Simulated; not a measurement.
**Li5NCl2: 35Cl nuclear quadrupole resonance**

Cell: a Materials Project structure (computed, not necessarily an observed phase), atoms as given.

Space group P2/m (No. 10); a = 6.7590, b = 3.6593, c = 9.2491 Å, β = 94.89°.

| site | Wyckoff | site symmetry | x | y | z |
| --- | --- | --- | --- | --- | --- |
| Li1 | 2n | m | 0.5309 | 0.5000 | 0.7300 |
| Li2 | 2m | m | 0.9609 | 0.0000 | 0.7468 |
| Li4 | 2m | m | 0.6279 | 0.0000 | 0.4359 |
| Li5 | 2m | m | 0.3248 | 0.0000 | 0.1074 |
| Li8 | 2n | m | 0.2138 | 0.5000 | 0.4018 |
| N | 2m | m | 0.6643 | 0.0000 | 0.6665 |
| Cl13 | 2n | m | 0.1658 | 0.5000 | 0.6610 |
| Cl14 | 1a | 2/m | 0.0000 | 0.0000 | 0.0000 |
| Cl15 | 1e | 2/m | 0.5000 | 0.5000 | 0.0000 |

One atom of each set is listed.

All values are calculated (DFT, r2SCAN, plane waves and PAW, scalar-relativistic, 500 eV cutoff, Γ-centred 4×8×3 k-points, Fermi–Dirac smearing 0.02 eV), not measured.

35Cl: I = 3/2, Q = -81.12 mb (year-2017 value). Static lattice, zero field.

(1) At which frequencies do the 35Cl NQR lines lie?

(2) And for ³⁷Cl (I = 3/2, Q = -63.93 mb) on Cl15?

Results:

(1) For I = 3/2 there is one line, ν = (|C_Q|/2)(1 + η²/3)^½.

```
site  atoms  V_zz (10²¹ V/m²)  C_Q (MHz)     η  line frequencies (MHz)
Cl13      2              3.94      -7.72  0.91                    4.36
Cl14      1             -5.57       10.9  1.00                    6.31
Cl15      1             -5.87       11.5  0.52                    6.01
```

(2) C_Q scales with Q to 9.07 MHz, with lines at 4.73 MHz.

Time and hardware: the run behind this (16 atoms in its input) took 79 s of wall time on one thread of Arm Neoverse V1. Command: `dft run input.yaml --threads 1 --pin off --max-ram 2560MiB --backend cpu --events-out ev --progress --plain --runs-dir out`. The host was shared, so the time is rough. The program was a development build.
